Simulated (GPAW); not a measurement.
Sr:

```
CELL_PARAMETERS angstrom
0.00000 3.04235 3.04235
3.04235 0.00000 3.04235
3.04235 3.04235 0.00000
ATOMIC_POSITIONS crystal
Sr 0.00000 0.00000 0.00000
```

| Property | Result |
| --- | --- |
| Program | GPAW 26.7.0 |
| Task | relaxation of cell and atoms |
| Functional | PBEsol |
| Dispersion | D3(BJ) |
| Potentials or basis | PAW data sets generated in the run's folder for this functional |
| Cutoff | 600 eV |
| Basis | pw |
| k mesh | 8 × 8 × 8 |
| Occupations | fermi-dirac, width 0.05 eV |
| Spin | no spin polarisation |

At the start: pressure -1.5 GPa; volume 56.32 Å³/atom.

Task: How do energy, volume and symmetry change on relaxing?

Result: Over 4 steps the energy falls by 39.6 meV/atom and the volume is 48.98 Å³/atom (-13.0 %); space group Fm-3m (No. 225, to 0.05 Å).

Step by step:
```csv
step,energy change (eV),largest force (eV/Å),pressure (GPa),volume (Å³)
1,0.0000,0.0000,-1.51,56.32
2,-0.0113,0.0000,-1.32,55.05
3,-0.0392,0.0000,0.20,48.23
4,-0.0396,0.0000,-0.02,48.98
```

Final structure:
```xyz
1
Lattice="0.0000 2.9041 2.9041 2.9041 0.0000 2.9041 2.9041 2.9041 0.0000" Properties=species:S:1:pos:R:3 pbc="T T T"
Sr    0.0000    0.0000    0.0000
```

Caveat: the real-space grid changes only in steps as the cell moves; pairwise dispersion overbinds metals, which lowers pressure and volume.

Cost: the PBEsol+D3(BJ) cell relaxation behind this took 41 s on one thread of Intel Xeon Platinum 8259CL (Skylake/Cascade Lake). The host was shared with other jobs, which can slow a run.
